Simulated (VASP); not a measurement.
# GaS in VASP: settings compared

One slab, GaS, is run at these levels: PBEsol, PBE+D3(BJ); tasks: relaxation of cell and atoms.

All numbers are computed with VASP 6.6.1; they aren't measurements. Logs are shortened: lines on timing, memory, paths and dates and some standing lists are left out, and cuts for length are marked.

## (1) The slab as given

The cell holds a slab with vacuum, 4 atoms: a = 3.585 Å, b = 3.585 Å, c = 22.650 Å, α = 90.00°, β = 90.00°, γ = 120.00°.

## (2) Relaxation of cell and atoms, PBEsol

INCAR reads:

```
SYSTEM = GaS
PREC = Accurate ; ENCUT = 600
EDIFF = 1E-6 ; ISMEAR = 0
SIGMA = 0.03 ; LREAL = .FALSE.
LASPH = .TRUE. ; NELM = 80
ALGO = Normal ; ISIF = 3
LWAVE = .FALSE. ; LCHARG = .FALSE.
GGA = PS ; IBRION = 2
NSW = 90 ; EDIFFG = -0.01
LATTICE_CONSTRAINTS = .TRUE. .TRUE. .FALSE.
```

KPOINTS reads:

```
Automatic mesh
0
G
  12 12 1
  0 0 0
```

POSCAR reads:

```
GaS
1.0
    3.5850000000      0.0000000000      0.0000000000
   -1.7925000000      3.1047010700      0.0000000000
    0.0000000000      0.0000000000     22.6500000000
S Ga
2 2
Direct
    0.3333333300      0.6666666700      0.3973509900
    0.3333333300      0.6666666700      0.6026490100
    0.6666666700      0.3333333300      0.4452538600
    0.6666666700      0.3333333300      0.5547461400
```

Potentials or basis: VASP PAW PBE potentials, release 64 (S, Ga_d).

Launch:

```bash
> cat potpaw_PBE.64/S/POTCAR potpaw_PBE.64/Ga_d/POTCAR > POTCAR
> mpirun -np 1 vasp_std > vasp.out
```

OUTCAR:

```text
SYSTEM = GaS
   PREC = Accurate
   ENCUT = 600
   EDIFF = 1E-6
   ISMEAR = 0
   LREAL = .FALSE.
   LASPH = .TRUE.
   NELM = 80
   ISIF = 3
   GGA = PS
   IBRION = 2
   NSW = 90
   EDIFFG = -0.01

 ion  position               nearest neighbor table
   1  0.333  0.667  0.397-   3 2.34   3 2.34   3 2.34
   2  0.333  0.667  0.603-   4 2.34   4 2.34   4 2.34
   3  0.667  0.333  0.445-   1 2.34   1 2.34   1 2.34   4 2.48
   4  0.667  0.333  0.555-   2 2.34   2 2.34   2 2.34   3 2.48

  LATTYP: Found a hexagonal cell.
 ALAT       =     3.5850000000
 C/A-ratio  =     6.3179916318

  Lattice vectors:

 A1 = (   3.5850000000,   0.0000000000,   0.0000000000)
 A2 = (  -1.7925000000,   3.1047010700,   0.0000000000)
 A3 = (   0.0000000000,   0.0000000000,  22.6500000000)

Analysis of symmetry for initial positions (statically):
=====================================================================
 Subroutine PRICEL returns:
 Original cell was already a primitive cell.

 Routine SETGRP: Setting up the symmetry group for a
 hexagonal supercell.

 Subroutine GETGRP returns: Found 12 space group operations
 (whereof 12 operations were pure point group operations)
 out of a pool of 24 trial point group operations.

The static configuration has the point symmetry D_3h.

Analysis of symmetry for dynamics (positions and initial velocities):
=====================================================================
 Subroutine PRICEL returns:
 Original cell was already a primitive cell.

 Routine SETGRP: Setting up the symmetry group for a
 hexagonal supercell.

 Subroutine GETGRP returns: Found 12 space group operations
 (whereof 12 operations were pure point group operations)
 out of a pool of 24 trial point group operations.

The dynamic configuration has the point symmetry D_3h.

 Subroutine INISYM returns: Found 12 space group operations
 (whereof 12 operations are pure point group operations),
 and found     1 'primitive' translations

----------------------------------------------------------------------------------------

                                     Primitive cell

  volume of cell :     252.1025

  direct lattice vectors                    reciprocal lattice vectors
     3.585000000  0.000000000  0.000000000     0.278940028  0.161046100  0.000000000
    -1.792500000  3.104701070  0.000000000     0.000000000  0.322092201  0.000000000
     0.000000000  0.000000000 22.650000000     0.000000000  0.000000000  0.044150110

  length of vectors
     3.585000000  3.584999998 22.650000000     0.322092200  0.322092201  0.044150110

  position of ions in fractional coordinates (direct lattice)
     0.333333330  0.666666670  0.397350990
     0.333333330  0.666666670  0.602649010
     0.666666670  0.333333330  0.445253860
     0.666666670  0.333333330  0.554746140

  ion indices of the primitive-cell ions
   primitive index   ion index
                 1           1
                 2           2
                 3           3
                 4           4

----------------------------------------------------------------------------------------

 KPOINTS: Automatic mesh

Automatic generation of k-mesh.
 Grid dimensions read from file:
 generate k-points for:   12   12    1

 Generating k-lattice:

  Cartesian coordinates                     Fractional coordinates (reciprocal lattice)
     0.023245002  0.013420508  0.000000000     0.083333333  0.000000000  0.000000000
     0.000000000  0.026841017  0.000000000     0.000000000  0.083333333  0.000000000
     0.000000000  0.000000000  0.044150110     0.000000000  0.000000000  1.000000000

  Length of vectors
     0.026841017  0.026841017  0.044150110

  Shift w.r.t. Gamma in fractional coordinates (k-lattice)
     0.000000000  0.000000000  0.000000000

 Subroutine IBZKPT returns following result:
 ===========================================

 Found     19 irreducible k-points:

 Following reciprocal coordinates:
            Coordinates               Weight
  0.000000  0.000000  0.000000      1.000000
  0.083333  0.000000  0.000000      6.000000
  0.166667  0.000000  0.000000      6.000000
  0.250000  0.000000  0.000000      6.000000
  0.333333  0.000000  0.000000      6.000000
  0.416667  0.000000  0.000000      6.000000
[... 11 lines left out ...]
  0.333333  0.250000  0.000000     12.000000
  0.333333  0.333333  0.000000      2.000000
   k-points           NKPTS =     19   k-points in BZ     NKDIM =     19   number of bands    NBANDS=     23
   number of dos      NEDOS =    301   number of ions     NIONS =      4
   total plane-waves  NPLWV = 172800
   dimension x,y,z NGX =    30 NGY =   30 NGZ =  192
   dimension x,y,z NGXF=    60 NGYF=   60 NGZF=  384
   ions per type =               2   2
   NGX,Y,Z   is equivalent  to a cutoff of  13.91, 13.91, 14.09 a.u.
   NGXF,Y,Z  is equivalent  to a cutoff of  27.82, 27.82, 28.18 a.u.
 SYSTEM =  GaS
   PREC   = accura    normal or accurate (medium, high low for compatibility)
[... 5 lines left out ...]
   LASPH  =      T    aspherical Exc in radial PAW
   ENCUT  =  600.0 eV  44.10 Ry    6.64 a.u.   7.16  7.16 45.24*2*pi/ulx,y,z
   NELM   =     80;   NELMIN=  2; NELMDL= -5     # of ELM steps
   EDIFF  = 0.1E-05   stopping-criterion for ELM
   LREAL  =      F    real-space projection
   EDIFFG = -.1E-01   stopping-criterion for IOM
   NSW    =     90    number of steps for IOM
   IBRION =      2    ionic relax: 0-MD 1-quasi-New 2-CG
   NFREE  =      1    steps in history (QN), initial steepest desc. (CG)
   ISIF   =      3    stress and relaxation
   ISYM   =      2    0-nonsym 1-usesym 2-fastsym
   POTIM  = 0.5000    time-step for ionic-motion
   TEBEG  =    0.0;   TEEND  =   0.0 temperature during run
   PSTRESS=    0.0 pullay stress
   NELECT =      38.0000    total number of electrons
   NUPDOWN=      -1.0000    fix difference up-down
   EMIN   =  10.00;   EMAX   =-10.00  energy-range for DOS
   EFERMI =   0.00;   METHOD = LEGACY
   ISMEAR =     0;   SIGMA  =   0.03  broadening in eV -4-tet -1-fermi 0-gaus
   EFERMI_NEDOS =   21; number of points for ismear=-14 and -15
   IALGO  =     38    algorithm
   IMIX   =      4    mixing-type and parameters
     AMIX     =   0.40;   BMIX     =  1.00
     AMIX_MAG =   1.60;   BMIX_MAG =  1.00
  volume/ion in A,a.u.               =      63.03       425.32
  Fermi-wavevector in a.u.,A,eV,Ry     =   0.871252  1.646427 10.327904  0.759080
  Thomas-Fermi vector in A             =   1.990333
   LORBIT       =      0    0 simple, 1 ext, 2 COOP (PROOUT), +10 PAW based schemes
   GGA     = PS    functional components
   LHFCALC =     F    Hartree Fock is set to
   AEXX    =    0.0000 exact exchange contribution
   IVDW    =     0    specifies the selected vdW correction
   LEPSILON=     F    determine dielectric tensor
   LRPA    =     F    only Hartree local field effects (RPA)
 conjugate gradient relaxation of ions
 non-spin polarized calculation
 Gauss-broadening in eV      SIGMA  =   0.03
  energy-cutoff  :      600.00
  volume of cell :      252.10
 maximum number of plane-waves:      8469
 NGX is ok and might be reduce to    30
   NGX = 15   NGY = 15   NGZ = 91

--------------------------------------- Ionic step        1  -------------------------------------------

 number of electron      37.9999997 magnetization

 Free energy of the ion-electron system (eV)
  ---------------------------------------------------
  ext. energy  EPLUGINS =         0.00000000
  ---------------------------------------------------
  free energy    TOTEN  =       -18.06763780 eV

  energy without entropy =      -18.06763780  energy(sigma->0) =      -18.06763780

------------------------ aborting loop because EDIFF is reached ----------------------------------------

  FORCE on cell =-STRESS in cart. coord.  units (eV):
  Direction    XX          YY          ZZ          XY          YZ          ZX
  --------------------------------------------------------------------------------------
  -------------------------------------------------------------------------------------
  Total       -0.5523884     -0.5523884     -0.8623856      0.0000000      0.0000000      0.0000000
  in kB       -3.5105726     -3.5105726     -5.4806857      0.0000000      0.0000000      0.0000000
  external PRESSURE =      -4.1672770 kB  Pullay stress =       0.0000000 kB
[... 95 lines left out ...]
  FREE ENERGIE OF THE ION-ELECTRON SYSTEM (eV)
  ---------------------------------------------------
  free  energy   TOTEN  =       -18.0756166285 eV

  energy  without entropy=      -18.0756166285  energy(sigma->0) =      -18.07561663

[... ionic steps 4 to 9 ...]

--------------------------------------- Ionic step       10  -------------------------------------------

 number of electron      38.0000010 magnetization

------------------------ aborting loop because EDIFF is reached ----------------------------------------

  FORCE on cell =-STRESS in cart. coord.  units (eV):
  Direction    XX          YY          ZZ          XY          YZ          ZX
  --------------------------------------------------------------------------------------
  -------------------------------------------------------------------------------------
  Total        0.0950963      0.0950963      0.0310170      0.0000000      0.0000000     -0.0000000
  in kB        0.6125962      0.6125962      0.1998069      0.0000000      0.0000000     -0.0000000
  external PRESSURE =       0.4749998 kB  Pullay stress =       0.0000000 kB
[... 61 lines left out ...]
  energy  without entropy=      -18.0771803862  energy(sigma->0) =      -18.07718039

--------------------------------------- Ionic step       12  -------------------------------------------

 number of electron      38.0000009 magnetization

 Free energy of the ion-electron system (eV)
  ---------------------------------------------------
  ext. energy  EPLUGINS =         0.00000000
  ---------------------------------------------------
  free energy    TOTEN  =       -18.07730022 eV

  energy without entropy =      -18.07730022  energy(sigma->0) =      -18.07730022

 E-fermi :  -2.8735     XC(G=0):  -3.7006

 val. band max:       -3.0114735859   @ k =   0.0833   0.0833   0.0000
 cond. band min:      -0.5198514230   @ k =   0.5000   0.0000   0.0000
 fundamental gap:      2.4916221629
 Fermi energy:        -2.8734935653

 k-point     1 :       0.0000    0.0000    0.0000
  band No.  band energies     occupation
      1     -17.2265      2.00000
      2     -17.0848      2.00000
      3     -17.0848      2.00000
      4     -17.0259      2.00000
      5     -17.0259      2.00000
      6     -16.9955      2.00000
[... 514 lines left out ...]
  FREE ENERGIE OF THE ION-ELECTRON SYSTEM (eV)
  ---------------------------------------------------
  free  energy   TOTEN  =       -18.0773002203 eV

  energy  without entropy=      -18.0773002202  energy(sigma->0) =      -18.07730022

 reached required accuracy - stopping structural energy minimisation
```

Wall time 11 min (1 thread of Intel Xeon 6975P-C (Granite Rapids), shared host); peak memory 0.53 GiB.

Results:

```yaml
Free_energy: -18.0773 eV
Relaxed_volume: 62.26 Å³/atom
Relaxed_cell: a = 3.563 Å, b = 3.563 Å, c = 22.650 Å, α = 90.00°, β = 90.00°, γ = 120.00°
Space_group_after_relaxing_to_0.05_Å: P-6m2 (No. 187)
Energy_gained_by_relaxing: 2.4 meV/atom
Ionic_steps: 12
Largest_force_after_relaxing: 0.007 eV/Å
Band_gap_on_the_k_mesh: 2.49 eV, indirect (least direct gap 2.82 eV)
```

Forces on the atoms (eV/Å):
```
S    0.000  0.000  0.003
S    0.000  0.000 -0.003
Ga   0.000  0.000 -0.007
Ga   0.000  0.000  0.007
```

The path:
| step | energy change (eV) | largest force (eV/Å) | pressure (GPa) | volume (Å³) |
| --- | --- | --- | --- | --- |
| 1 | 0.0000 | 0.2156 | -0.42 | 252.10 |
| 2 | -0.0076 | 0.1323 | -0.08 | 248.75 |
| 3 | -0.0080 | 0.1135 | 0.03 | 247.99 |
| 4 | -0.0087 | 0.0901 | -0.11 | 248.55 |
| 5 | -0.0088 | 0.0679 | -0.06 | 248.38 |
| 6 | -0.0088 | 0.0696 | -0.07 | 248.39 |
| 7 | -0.0092 | 0.0489 | -0.06 | 248.49 |
| 8 | -0.0096 | 0.0166 | -0.02 | 248.63 |
| 9 | -0.0093 | 0.0478 | 0.04 | 248.92 |
| 10 | -0.0096 | 0.0015 | 0.05 | 248.71 |
| 11 | -0.0095 | 0.0236 | -0.05 | 249.61 |
| 12 | -0.0097 | 0.0070 | 0.00 | 249.04 |

Final structure:
```yaml
crystal:
  lattice:
    - [3.56313, 0.00000, 0.00000]
    - [-1.78157, 3.08577, 0.00000]
    - [0.00000, 0.00000, 22.65000]
  atoms:
    - { symbol: S, position: [0.33333, 0.66667, 0.39817] }
    - { symbol: S, position: [0.33333, 0.66667, 0.60183] }
    - { symbol: Ga, position: [0.66667, 0.33333, 0.44626] }
    - { symbol: Ga, position: [0.66667, 0.33333, 0.55374] }
```

Caveat: the PAW data sets were made with another functional, which shifts forces and pressure a little. As with any semilocal functional, this PBEsol gap is likely too small.

## (3) Relaxation of cell and atoms, PBEsol

This run uses another cell than the first one, of 62.26 Å³/atom, 0.988 times its volume.

INCAR reads:

```
SYSTEM = GaS
PREC = Accurate ; ENCUT = 600
EDIFF = 1E-7 ; ISMEAR = 0
SIGMA = 0.03 ; LREAL = .FALSE.
LASPH = .TRUE. ; NELM = 80
ALGO = Normal ; ISIF = 3
LWAVE = .FALSE. ; LCHARG = .FALSE.
GGA = PS ; IBRION = 2
NSW = 90 ; EDIFFG = -0.005
LATTICE_CONSTRAINTS = .TRUE. .TRUE. .FALSE.
```

KPOINTS is that of step 2.

POSCAR reads:

```
GaS                                     
1.0
    3.5631345308     -0.0000000000      0.0000000000
   -1.7815672654      3.0857650182      0.0000000000
    0.0000000000      0.0000000000     22.6500000000
  S               Ga            
     2     2
Direct
     0.3333333300000021    0.6666666699999979    0.3981691588447240
     0.3333333300000021    0.6666666699999979    0.6018308411552759
     0.6666666699999979    0.3333333300000021    0.4462625317019643
     0.6666666699999979    0.3333333300000021    0.5537374682980357
```

Potentials or basis: VASP PAW PBE potentials, release 64 (S, Ga_d).

Launch:

```bash
> cat potpaw_PBE.64/S/POTCAR potpaw_PBE.64/Ga_d/POTCAR > POTCAR
> mpirun -np 1 vasp_std > vasp.out
```

It took 2.5 min on 1 thread of Intel Xeon 6975P-C (Granite Rapids), shared host; peak memory 0.48 GiB.

Results (log left out):

```
Free energy               : -18.0771 eV
Energy gained by relaxing : 0.0 meV/atom
Ionic steps               : 2
Band gap on the k mesh    : 2.49 eV, indirect (least direct gap 2.82 eV)
```

Forces on the atoms (eV/Å):
```
S    0.000  0.000 -0.001
S    0.000  0.000  0.001
Ga   0.000  0.000  0.002
Ga   0.000  0.000 -0.002
```

Final structure:
```xyz
4
Lattice="3.5631 0.0000 0.0000 -1.7816 3.0858 0.0000 0.0000 0.0000 22.6500" Properties=species:S:1:pos:R:3 pbc="T T T"
S     0.0000    2.0572    9.0187
S     0.0000    2.0572   13.6313
Ga    1.7816    1.0286   10.1075
Ga    1.7816    1.0286   12.5425
```

Levels at points of the mesh, in eV from the valence-band top:
```csv
k point,band 16,band 17,band 18,band 19,band 20,band 21,band 22,band 23
"(0.00, 0.00, 0.00)",-0.78,-0.68,-0.68,-0.11,2.71,3.70,5.44,5.44
"(0.50, 0.00, 0.00)",-2.14,-1.91,-1.87,-1.23,2.49,2.82,4.56,4.81
```

Caveat: the PAW data sets were made with another functional, which shifts forces and pressure a little.

## (4) Relaxation of cell and atoms, PBE+D3(BJ)

INCAR reads:

```
SYSTEM = GaS
  PREC = Accurate
  ENCUT = 600
  EDIFF = 1E-6
  ISMEAR = 0
  SIGMA = 0.03
  LREAL = .FALSE.
  LASPH = .TRUE.
  NELM = 80
  ALGO = Normal
  ISIF = 3
  LWAVE = .FALSE.
  LCHARG = .FALSE.
  GGA = PE
  IVDW = 12
  IBRION = 2
  NSW = 90
  EDIFFG = -0.01
  LATTICE_CONSTRAINTS = .TRUE. .TRUE. .FALSE.
  KPAR = 2
```

KPOINTS is that of step 3.

POSCAR reads:

```
GaS
1.0
    3.5850000000      0.0000000000      0.0000000000
   -1.7925000000      3.1047010700      0.0000000000
    0.0000000000      0.0000000000     22.6500000000
S Ga
2 2
Direct
    0.3333333300      0.6666666700      0.3973509900
    0.3333333300      0.6666666700      0.6026490100
    0.6666666700      0.3333333300      0.4452538600
    0.6666666700      0.3333333300      0.5547461400
```

Launch:

```bash
> cat potpaw_PBE.64/S/POTCAR potpaw_PBE.64/Ga_d/POTCAR > POTCAR
> mpirun -np 2 vasp_std > vasp.out
```

Run time: 5.3 min. Hardware: 2 MPI ranks of Intel Xeon 6975P-C (Granite Rapids), shared host; peak memory 0.52 GiB.

Results (log left out):

| Property | Result |
| --- | --- |
| Free energy | -17.4933 eV |
| Relaxed volume | 63.17 Å³/atom |
| Relaxed cell | a = 3.589 Å, b = 3.589 Å, c = 22.650 Å, α = 90.00°, β = 90.00°, γ = 120.00° |
| Space group after relaxing (to 0.05 Å) | P-6m2 (No. 187) |
| Energy gained by relaxing | 1.0 meV/atom |
| Ionic steps | 13 |
| Largest force after relaxing | 0.003 eV/Å |
| Band gap on the k mesh | 2.56 eV, indirect (least direct gap 2.74 eV) |
| Dispersion energy per atom | -0.210 eV |

Forces in eV/Å, atoms in the order of the input:
```
S    0.000  0.000  0.003
S    0.000  0.000 -0.003
Ga   0.000  0.000  0.002
Ga   0.000  0.000 -0.002
```

The path:
| step | energy change (eV) | largest force (eV/Å) | pressure (GPa) | volume (Å³) |
| --- | --- | --- | --- | --- |
| 1 | 0.0000 | 0.2813 | 0.05 | 252.10 |
| 2 | -0.0024 | 0.1057 | -0.23 | 253.71 |
| 3 | -0.0033 | 0.0421 | -0.10 | 253.15 |
| 4 | -0.0033 | 0.0395 | -0.11 | 253.17 |
| 5 | -0.0037 | 0.0316 | -0.02 | 252.61 |
| 6 | -0.0038 | 0.0311 | -0.05 | 252.54 |
| 7 | -0.0038 | 0.0292 | -0.04 | 252.41 |
| 8 | -0.0038 | 0.0256 | 0.01 | 252.15 |
| 9 | -0.0038 | 0.0273 | -0.02 | 252.28 |
| 10 | -0.0038 | 0.0271 | -0.02 | 252.26 |
| 11 | -0.0039 | 0.0159 | -0.02 | 252.34 |
| 12 | -0.0039 | 0.0222 | 0.00 | 252.46 |
| 13 | -0.0040 | 0.0034 | 0.00 | 252.69 |

Final structure:
```xyz
4
Lattice="3.5892 0.0000 0.0000 -1.7946 3.1083 0.0000 0.0000 0.0000 22.6500" Properties=species:S:1:pos:R:3 pbc="T T T"
S     0.0000    2.0722    9.0044
S     0.0000    2.0722   13.6456
Ga    1.7946    1.0361   10.0993
Ga    1.7946    1.0361   12.5507
```

Levels at points of the mesh, in eV from the valence-band top:
| k point | band 17 | band 18 | band 19 | band 20 | band 21 | band 22 |
| --- | --- | --- | --- | --- | --- | --- |
| (0.00, 0.00, 0.00) | -0.70 | -0.70 | -0.10 | 2.64 | 3.70 | 5.43 |
| (0.50, 0.00, 0.00) | -1.88 | -1.83 | -1.19 | 2.56 | 2.80 | 4.65 |

## (5) Relaxation of cell and atoms, PBE+D3(BJ)

This run uses another cell than the first one, of 63.17 Å³/atom, 1.002 times its volume.

INCAR: that of step 4 with these lines changed.

```diff
@@ -3,3 +3,3 @@
   ENCUT = 600
-  EDIFF = 1E-6
+  EDIFF = 1E-7
   ISMEAR = 0
@@ -17,3 +17,3 @@
   NSW = 90
-  EDIFFG = -0.01
+  EDIFFG = -0.005
   LATTICE_CONSTRAINTS = .TRUE. .TRUE. .FALSE.
```

KPOINTS is that of step 4.

POSCAR reads:

```
GaS                                     
1.0
    3.5891713140      0.0000000000      0.0000000000
   -1.7945856570      3.1083135339      0.0000000000
    0.0000000000      0.0000000000     22.6500000000
  S               Ga            
     2     2
Direct
     0.3333333300000021    0.6666666699999979    0.3975435693562194
     0.3333333300000021    0.6666666699999979    0.6024564306437806
     0.6666666699999979    0.3333333300000021    0.4458841950503938
     0.6666666699999979    0.3333333300000021    0.5541158049496063
```

Launch:

```bash
> cat potpaw_PBE.64/S/POTCAR potpaw_PBE.64/Ga_d/POTCAR > POTCAR
> mpirun -np 2 vasp_std > vasp.out
```

Run time: 89 s. Hardware: 2 MPI ranks of Intel Xeon 6975P-C (Granite Rapids), shared host; peak memory 0.45 GiB.

It converged, with:

```yaml
Free_energy: -17.4933 eV
Largest_force_after_relaxing: 0.004 eV/Å
Band_gap_on_the_k_mesh: 2.56 eV, indirect (least direct gap 2.74 eV)
Dispersion_energy_per_atom: -0.210 eV
```

Forces in eV/Å, atoms in the order of the input:
```
S    0.000  0.000  0.004
S    0.000  0.000 -0.004
Ga   0.000  0.000  0.003
Ga   0.000  0.000 -0.003
```

Final structure:
```yaml
crystal:
  lattice:
    - [3.58917, 0.00000, 0.00000]
    - [-1.79459, 3.10831, 0.00000]
    - [0.00000, 0.00000, 22.65000]
  atoms:
    - { symbol: S, position: [0.33333, 0.66667, 0.39754] }
    - { symbol: S, position: [0.33333, 0.66667, 0.60246] }
    - { symbol: Ga, position: [0.66667, 0.33333, 0.44588] }
    - { symbol: Ga, position: [0.66667, 0.33333, 0.55412] }
```

Levels at points of the mesh, in eV from the valence-band top:
| k point | band 15 | band 16 | band 17 | band 18 | band 19 | band 20 | band 21 | band 22 | band 23 |
| --- | --- | --- | --- | --- | --- | --- | --- | --- | --- |
| (0.00, 0.00, 0.00) | -0.79 | -0.79 | -0.70 | -0.70 | -0.10 | 2.64 | 3.70 | 5.43 | 5.43 |
| (0.50, 0.00, 0.00) | -3.03 | -2.09 | -1.88 | -1.83 | -1.19 | 2.56 | 2.80 | 4.65 | 4.88 |

Caveat: the relaxation stopped at its first step, so nothing moved.
